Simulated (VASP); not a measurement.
The system is LiIn.

```
Li In
1.0
     0.00000    3.40750    3.40750
     3.40750    0.00000    3.40750
     3.40750    3.40750    0.00000
Li In
2 2
Direct
  0.00000 0.00000 0.00000
  0.25000 0.25000 0.25000
  0.50000 0.50000 0.50000
  0.75000 0.75000 0.75000
```

The cell comes from a database or a generator and needn't be the stable form of this composition.

```yaml
Program: VASP 6.6.1
Task: relaxation of cell and atoms
Functional: PBE
Potentials_or_basis: VASP PAW PBE potentials, release 64 (Li_sv, In_d)
Cutoff: 600 eV
k_mesh: 12 × 12 × 12
Occupations: gaussian, width 0.1 eV
Spin: no spin polarisation
```

At the start: pressure 1.2 GPa; volume 19.78 Å³/atom.

Question: Where does the relaxation end?

Answer: Over 3 steps the energy falls by 2.7 meV/atom and the volume is 20.47 Å³/atom (+3.5 %); space group Fd-3m (No. 227, to 0.05 Å).

The path:
| step | energy change (eV) | largest force (eV/Å) | pressure (GPa) | volume (Å³) |
| --- | --- | --- | --- | --- |
| 1 | 0.0000 | 0.0000 | 1.25 | 79.13 |
| 2 | -0.0094 | 0.0000 | 0.44 | 80.90 |
| 3 | -0.0108 | 0.0000 | 0.02 | 81.90 |

Final structure:
```
Li In
1.0
     0.00000    3.44677    3.44677
     3.44677    0.00000    3.44677
     3.44677    3.44677    0.00000
Li In
2 2
Direct
  0.00000 0.00000 0.00000
  0.25000 0.25000 0.25000
  0.50000 0.50000 0.50000
  0.75000 0.75000 0.75000
```

Caveat: the cutoff is under 1.25 times the usual one of these potentials, so pressure, stress and relaxed cells hold a basis-set (Pulay) error.

Run time: the PBE cell relaxation behind this (4 atoms in its input) took 13 min of wall time on one MPI rank of Intel Xeon Platinum 8375C (Ice Lake). Command: `mpirun -np 1 vasp_std > vasp.out`. The host was shared, so the time is rough.
